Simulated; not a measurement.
# CdTe: a listed cell, distorted in several ways

Aim: see how energy, forces, stress and gap of CdTe answer to further strains and shifts, swapped elements, distortions that keep the symmetry. Nothing is relaxed unless a step says so.

Method: DFT PBEsol, scalar-relativistic, plane waves, PAW.

## 1. The structure to begin with

The structure is orthorhombic, space group Cmc2_1 (No. 36). The conventional cell has a = 4.721 Å, b = 8.072 Å, c = 7.637 Å, α = 90.00°, β = 90.00°, γ = 90.00°. Cd (site symmetry m) is surrounded by 4 Te at 2.86 to 2.88 Å. Te (site symmetry m) has 4 Cd at 2.86 to 2.88 Å as nearest neighbours.

As a file:

```cif
data_structure
_symmetry_space_group_name_H-M 'P 1'
_symmetry_Int_Tables_number 1
_cell_length_a 4.6758
_cell_length_b 4.6758
_cell_length_c 7.6369
_cell_angle_alpha 90.000
_cell_angle_beta 90.000
_cell_angle_gamma 119.358
_cell_volume 145.52
loop_
_atom_site_label
_atom_site_type_symbol
_atom_site_fract_x
_atom_site_fract_y
_atom_site_fract_z
_atom_site_occupancy
Cd1 Cd 0.84847 0.15153 0.99983 1
Cd2 Cd 0.15153 0.84847 0.49983 1
Te1 Te 0.18219 0.81781 0.87517 1
Te2 Te 0.81781 0.18219 0.37517 1
```

The structure comes from the Materials Project (structure only).

## 2. A change within the space group

Against the listed cell: strain xx, yy, zz, yz, xz, xy = +4.2, -3.0, +7.8, +0.0, +0.0, +0.0 %; atoms moved by 0.15 Å root mean square, at most 0.15 Å.

input.yaml reads:

```yaml
crystal:
  lattice:
    - [2.4604863059, -3.9163974295, 0.0]
    - [2.4604863059, 3.9163974295, 0.0]
    - [0.0, 0.0, 8.235025243]
  atoms:
    - { symbol: Cd, position: [0.8420267191, 0.1579732809, 0.9821084936] }
    - { symbol: Cd, position: [0.1579732809, 0.8420267191, 0.4821084936] }
    - { symbol: Te, position: [0.1728600794, 0.8271399206, 0.8928915064] }
    - { symbol: Te, position: [0.8271399206, 0.1728600794, 0.3928915064] }
basis:
  ecutwfc: 420
kpoints:
  mp_grid: { grid: [8, 8, 4] }
hamiltonian:
  xc: pbesol
scf:
  occupations: { method: gaussian, width: 0.02 }
output:
  forces: true
  stress: true
  eigenvalues: true
  populations: true
```

## 3. One element swapped, cell strained: Te → S, first probe

input.yaml reads:

```yaml
crystal:
  lattice:
    - [2.1555797954, -3.7039373274, 0.0]
    - [2.1555797954, 3.7039373274, 0.0]
    - [0.0, 0.0, 6.8845497637]
  atoms:
    - { symbol: Cd, position: [0.8433097214, 0.1566902786, 1.000037737] }
    - { symbol: Cd, position: [0.1566902786, 0.8433097214, 0.500037737] }
    - { symbol: S, position: [0.1812495178, 0.8187504822, 0.874962263] }
    - { symbol: S, position: [0.8187504822, 0.1812495178, 0.374962263] }
basis:
  ecutwfc: 420
kpoints:
  mp_grid: { grid: [6, 6, 4] }
hamiltonian:
  xc: pbesol
scf:
  occupations: { method: gaussian, width: 0.1 }
output:
  forces: true
  stress: true
  eigenvalues: true
```

## 4. One element swapped, cell strained: Te → S

input.yaml, as its differences from that of step 3:

```diff
@@ -13,3 +13,3 @@
 kpoints:
-  mp_grid: { grid: [6, 6, 4] }
+  mp_grid: { grid: [8, 8, 4] }
 hamiltonian:
@@ -17,3 +17,3 @@
 scf:
-  occupations: { method: gaussian, width: 0.1 }
+  occupations: { method: gaussian, width: 0.02 }
 output:
```

## 5. A change within a subgroup

input.yaml reads:

```yaml
crystal:
  lattice:
    - [2.1814381533, -3.933898229, 0.0]
    - [2.5043301533, 4.122741509, 0.0]
    - [0.0, 0.0, 8.0404369545]
  atoms:
    - { symbol: Cd, position: [0.8632959687, 0.158147898, 0.9822882136] }
    - { symbol: Cd, position: [0.1367040313, 0.841852102, 0.4822882136] }
    - { symbol: Te, position: [0.1919445855, 0.8092694289, 0.8927117864] }
    - { symbol: Te, position: [0.8080554145, 0.1907305711, 0.3927117864] }
basis:
  ecutwfc: 420
kpoints:
  mp_grid: { grid: [8, 8, 4] }
hamiltonian:
  xc: pbesol
scf:
  occupations: { method: gaussian, width: 0.02 }
output:
  forces: true
  stress: true
  eigenvalues: true
```

Before running it: what results should come out? Wanted: for each run, case; energy; pressure; largest force.

**Answer**, as computed:

```
step                                        case  energy (meV/atom)  pressure (GPa)  largest force (eV/Å)  gap on the mesh (eV)
   2             a change within the space group               +0.0            -2.5                  0.71                  0.65
   4  one element swapped, cell strained: Te → S                n/a            -5.1                  0.22                  0.86
   5                  a change within a subgroup              -34.7            -1.8                  0.63                  0.58
```

Energies are counted from step 2, with the smearing taken to zero. Other atoms or functionals have another zero of energy (n/a). 

**Reading.** Among the distorted cells of the listed formula and level the largest force, 0.71 eV/Å, comes in step 2, shared by 4 atoms. Among the distorted cells of the listed formula and level the gap runs from 0.58 eV to 0.65 eV. Spin-orbit coupling is left out, which matters for the bands of Te.

These are semilocal Kohn-Sham gaps, which aren't the measured quantity. Such gaps usually fall short of the measured ones; spin-orbit coupling, left out here, narrows gaps with Te, so the two errors partly cancel.

Time and hardware: 4 timed runs behind this (PBEsol single point; inputs of 4 atoms) took 20 s to 1.9 min of wall time each, on one thread (processor not recorded). The program was a development build.
